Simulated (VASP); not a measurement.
# NaHO (Cmcm) in VASP: density of states with PBE

Aim: the density of states of NaHO with PBE.

All numbers are computed with VASP 6.6.1; they aren't measurements. Logs are shortened: lines on timing, memory, paths and dates and some standing lists are left out, and cuts for length are marked.

**1. The structure**

It takes space group Cmcm (No. 63, orthorhombic). Conventional cell: a = 3.369 Å, b = 10.903 Å, c = 3.353 Å, α = 90.00°, β = 90.00°, γ = 90.00°. Na (site symmetry m2m) is surrounded by 5 O at 2.28 to 2.40 Å. H (site symmetry m2m) has 1 O at 0.97 Å as nearest neighbours. O (site symmetry m2m) is surrounded by 1 H at 0.97 Å.

The cell comes from a database or a generator and needn't be the stable form of this composition.

**2. Density of states, PBE**

POSCAR

```
NaHO
1.0
    5.7055290000      0.0000000000      0.0000000000
   -4.7111095095      3.2184636644      0.0000000000
    0.0000000000      0.0000000000      3.3531450000
Na H O
2 2 2
Direct
    0.3393110000      0.6606890000      0.2500000000
    0.6606890000      0.3393110000      0.7500000000
    0.0419560000      0.9580440000      0.2500000000
    0.9580440000      0.0419560000      0.7500000000
    0.8695260000      0.1304740000      0.7500000000
    0.1304740000      0.8695260000      0.2500000000
```

INCAR.step1

```
  ALGO = Normal
  EDIFF = 1E-6
  ENCUT = 520
  GGA = PE
  ISIF = 2
  ISMEAR = -1
  LASPH = True
  LCHARG = True
  LREAL = False
  LWAVE = False
  NBANDS = 23
  NELM = 100
  PREC = Accurate
  SIGMA = 0.1
```

KPOINTS.step1

```
k-points
0
Gamma
  5 5 5
```

INCAR.step2

```
  ALGO = Normal
  EDIFF = 1E-6
  ENCUT = 520
  GGA = PE
  ICHARG = 11
  ISIF = 2
  ISMEAR = -5
  LASPH = True
  LCHARG = False
  LORBIT = 10
  LREAL = False
  LWAVE = False
  NBANDS = 23
  NEDOS = 1001
  NELM = 100
  PREC = Accurate
  SIGMA = 0.1
```

KPOINTS.step2

```
k-points
0
Gamma
  8 8 8
```

Potentials or basis: VASP PAW PBE potentials, release 64 (Na_pv, H, O).

Run with:

```console
cat potpaw_PBE.64/Na_pv/POTCAR potpaw_PBE.64/H/POTCAR potpaw_PBE.64/O/POTCAR > POTCAR
cp INCAR.step1 INCAR
cp KPOINTS.step1 KPOINTS
mpirun -np 1 vasp_std > vasp.out
cp INCAR.step2 INCAR
cp KPOINTS.step2 KPOINTS
mpirun -np 1 vasp_std > vasp.out
```

OUTCAR:

```text
EDIFF = 1E-6
   ENCUT = 520
   GGA = PE
   ICHARG = 11
   ISIF = 2
   ISMEAR = -5
   LASPH = True
   LORBIT = 10
   LREAL = False
   NELM = 100
   PREC = Accurate

 ion  position               nearest neighbor table
   1  0.339  0.661  0.250-   6 2.28
   2  0.661  0.339  0.750-   5 2.28
   3  0.042  0.958  0.250-   6 0.97
   4  0.958  0.042  0.750-   5 0.97
   5  0.870  0.130  0.750-   4 0.97   2 2.28
   6  0.130  0.870  0.250-   3 0.97   1 2.28

  LATTYP: Found a base centered orthorhombic cell.
 ALAT       =     3.3685870157
 B/A-ratio  =     3.2365251237
 C/A-ratio  =     0.9954158775

  Lattice vectors:

 A1 = (   5.7055290000,   0.0000000000,   0.0000000000)
 A2 = (  -4.7111095095,   3.2184636644,   0.0000000000)
 A3 = (   0.0000000000,   0.0000000000,   3.3531450000)

Analysis of symmetry for initial positions (statically):
=====================================================================
 Subroutine PRICEL returns:
 Original cell was already a primitive cell.

 Routine SETGRP: Setting up the symmetry group for a
 base centered orthorhombic supercell.

 Subroutine GETGRP returns: Found  8 space group operations
 (whereof  4 operations were pure point group operations)
 out of a pool of  8 trial point group operations.

The static configuration has the point symmetry C_2h.
 The point group associated with its full space group is D_2h.

Analysis of symmetry for dynamics (positions and initial velocities):
=====================================================================
 Subroutine PRICEL returns:
 Original cell was already a primitive cell.

 Routine SETGRP: Setting up the symmetry group for a
 base centered orthorhombic supercell.

 Subroutine GETGRP returns: Found  8 space group operations
 (whereof  4 operations were pure point group operations)
 out of a pool of  8 trial point group operations.

The dynamic configuration has the point symmetry C_2h.
 The point group associated with its full space group is D_2h.

 Subroutine INISYM returns: Found  8 space group operations
 (whereof  4 operations are pure point group operations),
 and found     1 'primitive' translations

----------------------------------------------------------------------------------------

                                     Primitive cell

  volume of cell :      61.5739

  direct lattice vectors                    reciprocal lattice vectors
     5.705529000  0.000000000  0.000000000     0.175268586  0.256553930  0.000000000
    -4.711109509  3.218463664  0.000000000     0.000000000  0.310707252  0.000000000
     0.000000000  0.000000000  3.353145000     0.000000000  0.000000000  0.298227485

  length of vectors
     5.705529000  5.705529000  3.353145000     0.310707252  0.310707252  0.298227485

  position of ions in fractional coordinates (direct lattice)
     0.339311000  0.660689000  0.250000000
     0.660689000  0.339311000  0.750000000
     0.041956000  0.958044000  0.250000000
     0.958044000  0.041956000  0.750000000
     0.869526000  0.130474000  0.750000000
     0.130474000  0.869526000  0.250000000

  ion indices of the primitive-cell ions
   primitive index   ion index
                 1           1
                 2           2
                 3           3
                 4           4
                 5           5
                 6           6

----------------------------------------------------------------------------------------

 KPOINTS: k-points

Automatic generation of k-mesh.
 Grid dimensions read from file:
 generate k-points for:    8    8    8

 Generating k-lattice:

  Cartesian coordinates                     Fractional coordinates (reciprocal lattice)
     0.021908573  0.032069241  0.000000000     0.125000000  0.000000000  0.000000000
     0.000000000  0.038838406  0.000000000     0.000000000  0.125000000  0.000000000
     0.000000000  0.000000000  0.037278436     0.000000000  0.000000000  0.125000000

  Length of vectors
     0.038838406  0.038838406  0.037278436

  Shift w.r.t. Gamma in fractional coordinates (k-lattice)
     0.000000000  0.000000000  0.000000000

 TETIRR: Found    768 inequivalent tetrahedra from     3072

 Subroutine IBZKPT returns following result:
 ===========================================

 Found    105 irreducible k-points:

 Following reciprocal coordinates:
            Coordinates               Weight
  0.000000  0.000000  0.000000      1.000000
  0.125000  0.000000  0.000000      4.000000
  0.250000  0.000000  0.000000      4.000000
  0.375000  0.000000  0.000000      4.000000
  0.500000  0.000000  0.000000      2.000000
  0.125000  0.125000  0.000000      2.000000
[... 16 lines left out ...]
  0.125000  0.000000  0.125000      8.000000
  0.250000  0.000000  0.125000      8.000000
 [... further k-points ...]
   k-points           NKPTS =    105   k-points in BZ     NKDIM =    105   number of bands    NBANDS=     23
   number of dos      NEDOS =   1001   number of ions     NIONS =      6
   total plane-waves  NPLWV =  49392
   dimension x,y,z NGX =    42 NGY =   42 NGZ =   28
   dimension x,y,z NGXF=    84 NGYF=   84 NGZF=   56
   ions per type =               2   2   2
   NGX,Y,Z   is equivalent  to a cutoff of  12.24, 12.24, 13.88 a.u.
   NGXF,Y,Z  is equivalent  to a cutoff of  24.48, 24.48, 27.76 a.u.
 SYSTEM =  unknown system
   PREC   = accura    normal or accurate (medium, high low for compatibility)
   ISTART =      0    job   : 0-new  1-cont  2-samecut
   ICHARG =     11    charge: 1-file 2-atom 10-const
   ISPIN  =      1    spin polarized calculation?
   LNONCOLLINEAR =      F non collinear calculations
   LSORBIT =      F    spin-orbit coupling
   LASPH  =      T    aspherical Exc in radial PAW
   ENCUT  =  520.0 eV  38.22 Ry    6.18 a.u.  10.61 10.61  6.23*2*pi/ulx,y,z
   NELM   =    100;   NELMIN=  2; NELMDL=  0     # of ELM steps
   EDIFF  = 0.1E-05   stopping-criterion for ELM
   LREAL  =      F    real-space projection
   EDIFFG = 0.1E-04   stopping-criterion for IOM
   NSW    =      0    number of steps for IOM
   IBRION =     -1    ionic relax: 0-MD 1-quasi-New 2-CG
   NFREE  =      0    steps in history (QN), initial steepest desc. (CG)
   ISIF   =      2    stress and relaxation
   ISYM   =      2    0-nonsym 1-usesym 2-fastsym
   POTIM  = 0.5000    time-step for ionic-motion
   TEBEG  =    0.0;   TEEND  =   0.0 temperature during run
   PSTRESS=    0.0 pullay stress
   NELECT =      28.0000    total number of electrons
   NUPDOWN=      -1.0000    fix difference up-down
   EMIN   =  10.00;   EMAX   =-10.00  energy-range for DOS
   EFERMI =   0.00;   METHOD = LEGACY
   ISMEAR =    -5;   SIGMA  =   0.10  broadening in eV -4-tet -1-fermi 0-gaus
   EFERMI_NEDOS =   21; number of points for ismear=-14 and -15
   IALGO  =     38    algorithm
   IMIX   =      4    mixing-type and parameters
     AMIX     =   0.40;   BMIX     =  1.00
     AMIX_MAG =   1.60;   BMIX_MAG =  1.00
  volume/ion in A,a.u.               =      10.26        69.25
  Fermi-wavevector in a.u.,A,eV,Ry     =   1.258912  2.378998 21.563306  1.584858
  Thomas-Fermi vector in A             =   2.392498
   LORBIT       =     10    0 simple, 1 ext, 2 COOP (PROOUT), +10 PAW based schemes
   GGA     = PE    functional components
   LHFCALC =     F    Hartree Fock is set to
   AEXX    =    0.0000 exact exchange contribution
   IVDW    =     0    specifies the selected vdW correction
   LEPSILON=     F    determine dielectric tensor
   LRPA    =     F    only Hartree local field effects (RPA)
 non-spin polarized calculation
 Fermi weights with tetrahedron method with Bloechl corrections
  energy-cutoff  :      520.00
  volume of cell :       61.57
 maximum number of plane-waves:      1677

 number of electron      28.0000019 magnetization

 Free energy of the ion-electron system (eV)
  ---------------------------------------------------
  ext. energy  EPLUGINS =         0.00000000
  ---------------------------------------------------
  free energy    TOTEN  =       -27.21077029 eV

  energy without entropy =      -27.21077029  energy(sigma->0) =      -27.21077029

 E-fermi :  -0.3099     XC(G=0):  -8.8530

 val. band max:       -0.3382949839   @ k =   0.0000   0.0000   0.0000
 cond. band min:       2.8118085900   @ k =   0.0000   0.0000   0.0000
 fundamental gap:      3.1501035739
 Fermi energy:        -0.3098887303

 k-point     1 :       0.0000    0.0000    0.0000
  band No.  band energies     occupation
      1     -21.4100      2.00000
      2     -21.3357      2.00000
      3     -21.2575      2.00000
      4     -21.2546      2.00000
      5     -21.2026      2.00000
      6     -21.1975      2.00000
[... 15 lines left out ...]
     22      14.5912      0.00000
     23      15.1789      0.00000

 k-point     2 :       0.1250    0.0000    0.0000
  band No.  band energies     occupation
      1     -21.4085      2.00000
      2     -21.3514      2.00000
      3     -21.2578      2.00000
      4     -21.2510      2.00000
      5     -21.2216      2.00000
      6     -21.1983      2.00000
[... 15 lines left out ...]
     22      14.9522      0.00000
     23      15.3827      0.00000
[... 544 lines left out ...]
     22      15.4053      0.00000
     23      15.4350      0.00000

 k-point    24 :       0.2500    0.0000    0.1250
  band No.  band energies     occupation
      1     -21.4068      2.00000
      2     -21.3830      2.00000
      3     -21.2720      2.00000
      4     -21.2628      2.00000
      5     -21.2409      2.00000
      6     -21.2083      2.00000
[... 15 lines left out ...]
     22      15.4596      0.00000
     23      15.8112      0.00000

 [... further k-points ...]

------------------------ aborting loop because EDIFF is reached ----------------------------------------

  FORCE on cell =-STRESS in cart. coord.  units (eV):
  Direction    XX          YY          ZZ          XY          YZ          ZX
  --------------------------------------------------------------------------------------
  -------------------------------------------------------------------------------------
  Total        1.6679110      1.1657135      1.1097254     -0.1715418      0.0000000     -0.0000000
  in kB       43.3996861     30.3323141     28.8754821     -4.4635835      0.0000000     -0.0000000
  external PRESSURE =      34.2024941 kB  Pullay stress =       0.0000000 kB

 VOLUME and BASIS-vectors are now :
 -----------------------------------------------------------------------------
  energy-cutoff  :      520.00
  volume of cell :       61.57
      direct lattice vectors                 reciprocal lattice vectors
     5.705529000  0.000000000  0.000000000     0.175268586  0.256553930  0.000000000
    -4.711109509  3.218463664  0.000000000     0.000000000  0.310707252  0.000000000
     0.000000000  0.000000000  3.353145000     0.000000000  0.000000000  0.298227485

 POSITION                                       TOTAL-FORCE (eV/Angst)
 -----------------------------------------------------------------------------------
     -1.17663      2.12640      0.83829         0.062383     -0.019275     -0.000000
      2.17105      1.09206      2.51486        -0.062383      0.019275      0.000000
     -4.27407      3.08343      0.83829        -0.362670      0.112056     -0.000000
      5.26849      0.13503      2.51486         0.362670     -0.112056     -0.000000
      4.34643      0.41993      2.51486        -0.271346      0.083839     -0.000000
     -3.35201      2.79854      0.83829         0.271346     -0.083839     -0.000000
 -----------------------------------------------------------------------------------
    total drift:                               -0.000000      0.000000     -0.000000

  FREE ENERGIE OF THE ION-ELECTRON SYSTEM (eV)
  ---------------------------------------------------
  free  energy   TOTEN  =       -27.2107702949 eV

  energy  without entropy=      -27.2107702949  energy(sigma->0) =      -27.21077029

 total charge

# of ion       s       p       d       tot
------------------------------------------
    1        0.060   5.997   0.000   6.057
    2        0.060   5.997   0.000   6.057
    3        0.642   0.133   0.000   0.774
    4        0.642   0.133   0.000   0.774
    5        1.554   3.553   0.000   5.107
    6        1.554   3.553   0.000   5.107
--------------------------------------------------
tot          4.511  19.365   0.000  23.876
```

It took 3.3 min on 1 thread of AMD EPYC 7R43 (Zen 3), shared host; peak memory 0.24 GiB.

Results:

```
Valence electrons inside the program's atomic spheres : Na 6.06; H 0.77; O 5.11
```

States per cell in windows of 1 eV (zero at the valence-band top; states under -8 eV left out):
| from (eV) | total | O5_p | O6_p | H3_s | H4_s | O5_s | O6_s |
| --- | --- | --- | --- | --- | --- | --- | --- |
| -8.0 | 0.00 | 0.00 | 0.00 | 0.00 | 0.00 | 0.00 | 0.00 |
| -7.0 | 0.00 | 0.00 | 0.00 | 0.00 | 0.00 | 0.00 | 0.00 |
| -6.0 | 0.76 | 0.17 | 0.17 | 0.07 | 0.07 | 0.03 | 0.03 |
| -5.0 | 2.75 | 0.69 | 0.69 | 0.25 | 0.25 | 0.09 | 0.09 |
| -4.0 | 0.49 | 0.14 | 0.14 | 0.05 | 0.05 | 0.01 | 0.01 |
| -3.0 | 0.00 | 0.00 | 0.00 | 0.00 | 0.00 | 0.00 | 0.00 |
| -2.0 | 3.01 | 0.86 | 0.86 | 0.00 | 0.00 | 0.00 | 0.00 |
| -1.0 | 5.00 | 1.64 | 1.64 | 0.00 | 0.00 | 0.00 | 0.00 |
| 0.0 | 0.00 | 0.00 | 0.00 | 0.00 | 0.00 | 0.00 | 0.00 |
| 1.0 | 0.00 | 0.00 | 0.00 | 0.00 | 0.00 | 0.00 | 0.00 |
| 2.0 | 0.00 | 0.00 | 0.00 | 0.00 | 0.00 | 0.00 | 0.00 |
| 3.0 | 0.09 | 0.01 | 0.01 | 0.00 | 0.00 | 0.00 | 0.00 |
| 4.0 | 0.37 | 0.03 | 0.03 | 0.00 | 0.00 | 0.01 | 0.01 |
| 5.0 | 0.59 | 0.06 | 0.06 | 0.00 | 0.00 | 0.02 | 0.02 |
| 6.0 | 0.67 | 0.06 | 0.06 | 0.00 | 0.00 | 0.02 | 0.02 |
| 7.0 | 1.23 | 0.08 | 0.08 | 0.01 | 0.01 | 0.03 | 0.03 |
